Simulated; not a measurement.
Sr3Li: what symmetry allows forces and stress to be

```yaml
crystal:
  lattice:
    - [-2.60726, 2.60726, 5.71283]
    - [3.09334, -3.09334, 6.16153]
    - [2.59503, 3.08111, -5.93718]
  atoms:
    - { symbol: Li, position: [0.99095, 0.99546, 0.00000] }
    - { symbol: Sr, position: [0.75366, 0.25049, 0.48874] }
    - { symbol: Sr, position: [0.26492, 0.76175, 0.51126] }
    - { symbol: Sr, position: [0.49047, 0.49230, 0.00000] }
```

Method: DFT PBE, scalar-relativistic, plane waves, PAW.

Settings: cutoff 420 eV, Γ-centred mesh 10×10×10 on the computed 4-atom cell, Gaussian smearing of 0.10 eV; no spin polarisation.

This distorted cell has space group Cm, with 2 operations.

Q: Without a calculation: in which directions can each atom feel a force?

A: A force must be left unchanged by every operation that keeps its atom in place, so it lies in the space that those operations leave fixed. Atoms that the group maps onto each other feel forces of one size.
```csv
atom,site symmetry,operations at the site,equivalent to atom,allowed force (Cartesian)
Li1,m,2,1,"in the plane normal to (0.71, 0.71, 0.00)"
Sr2,1,1,2,any direction
Sr3,1,1,2,any direction
Sr4,m,2,4,"in the plane normal to (0.71, 0.71, 0.00)"
```

That leaves 7 independent force components of 12, tied by 2 conditions that the forces sum to zero, so 5 remain. A relaxation in this cell that keeps the symmetry moves the atoms in these directions alone.

Q: And the stress tensor?

A: It must be invariant under the point group, which leaves 4 independent components: xx = yy. Further linear relations between components hold in this frame.

Q: Do the computed values obey this?

A: Yes. Forces (eV/Å):
```
Li1 -0.039  0.039  0.076
Sr2  0.044 -0.066 -0.281
Sr3  0.066 -0.044 -0.281
Sr4 -0.072  0.072  0.486
```

Stress (GPa, compression positive, xx yy zz yz xz xy): 0.04 0.04 0.33 0.83 -0.83 0.15. The program imposes the same operations on density, forces and stress, so this confirms the analysis and is no independent test of the calculation.

Cost: the PBE single point behind this (4 atoms in its input) took 3.3 min of wall time on one thread (processor not recorded). The command was `dft run input.yaml --threads 1 --pin off --max-ram 1331MiB --backend cpu --events-out ev --progress --plain --runs-dir out`. The program was a development build.
